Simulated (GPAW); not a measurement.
Input of a GPAW 26.7.0 run:

File run.py:

```python
from ase import Atoms
from ase.dft.bandgap import bandgap
from ase.io import write
from ase.units import GPa
from gpaw import GPAW, PW

atoms = Atoms(['Ba', 'O'],
              cell=[[0.0, 2.75, 2.75],
                    [2.75, 0.0, 2.75],
                    [2.75, 2.75, 0.0]],
              scaled_positions=[[0.0, 0.0, 0.0],
                                [0.5, 0.5, 0.5]],
              pbc=True)

calc = GPAW(mode=PW(600),
            xc='PBE',
            kpts={'size': (7, 7, 7), 'gamma': True},
            occupations={'name': 'fermi-dirac', 'width': 0.05},
            nbands=16,
            maxiter=120,
            txt='gpaw.txt')
atoms.calc = calc
energy = atoms.get_potential_energy()
forces = atoms.get_forces()
stress = atoms.get_stress()
calc.write('gs.gpw')
write('result.traj', atoms)
print(f'Energy: {energy:.6f} eV')
print('Forces (eV/A):')
print(forces.round(4))
print('Stress (GPa):', (stress / GPa).round(3))
print('Fermi level:', round(calc.get_fermi_level(), 4), 'eV')
print(f'Gap: {bandgap(calc)[0]:.4f} eV, direct: {bandgap(calc, direct=True)[0]:.4f} eV')
```

Potentials or basis: GPAW PAW data sets (gpaw-data 1.2.1), pw.

The run is started by

```sh
$ OMP_NUM_THREADS=1 python run.py
```

Q: Predict the pressure.

A: 2.1 GPa.

Q: Predict the band gap on the k mesh.

A: 2.06 eV, indirect (least direct gap 2.24 eV).

Caveat: the cutoff is short for stress and forces, so pressures can be off by a GPa or more; spin-orbit coupling is left out, which moves the levels of the heavy elements; an odd mesh through Γ misses points on the zone boundary, where band edges often lie. PBE gaps usually lie below the measured ones, often by a third to a half.

Time and hardware: a run of the PBE single point behind this (2 atoms in its input) took 13 s of wall time on one thread of AMD EPYC 7R43 (Zen 3). The host was shared with other jobs.
